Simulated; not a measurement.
The system is YbNi2.

```
CELL_PARAMETERS angstrom
0.00000 3.54950 3.54950
3.54950 0.00000 3.54950
3.54950 3.54950 0.00000
ATOMIC_POSITIONS crystal
Yb 0.75000 0.75000 0.75000
Yb 0.50000 0.50000 0.50000
Ni 0.12500 0.62500 0.12500
Ni 0.12500 0.12500 0.62500
Ni 0.62500 0.12500 0.12500
Ni 0.12500 0.12500 0.12500
```

Base run:

* Program: an electronic-structure code
* Functional: LDA
* Potentials or basis: built-in PAW
* Cutoff: 420 eV
* Density cutoff: 1680 eV
* k mesh: 7 × 7 × 7
* Occupations: fermi-dirac, width 0.05 eV
* Spin: collinear spin, ferromagnetic start
* Starting moments: [1.0, 1.0, 1.0, 1.0, 1.0, 1.0] μB

Its results: band gap on the k mesh none (metal or under the smearing width); pressure -9.8 GPa; net moment 0.00 μB per cell.

**Question.** The run is repeated on the same cell with these changes: functional from LDA to r2SCAN; cutoff from 420 eV to 500 eV; density cutoff from 1680 eV to 2000 eV. What comes out?

**Answer.** Band gap on the k mesh none (metal or under the smearing width); pressure -2.3 GPa; net moment 1.26 μB per cell; site moments Yb +0.21; Ni +0.26 μB.

Caveats: spin-orbit coupling is left out, which moves the levels of the heavy elements; without U or exact exchange the f levels are misplaced, which can close gaps and shift moments and volumes; the PAW data sets come from PBE, with cores solved anew for the run's functional, which leaves a small shift of forces and pressure; the magnetic or orbital state may not be the lowest (some runs).

Not every run made on this cell is shown here.

Wall times with 6 atoms in the input: LDA band structure, 2.2 min; r2SCAN band structure, 4.8 min. They ran on 2 threads of Intel Xeon at 2.5 GHz (Skylake/Cascade Lake). Launch command: `dft run input.yaml --threads 2 --pin off --max-ram 5632MiB --backend cpu --events-out ev --progress --plain --runs-dir out`. The times give a sense of scale, and aren't a controlled comparison. The hosts were shared with other jobs. The program was a development build.
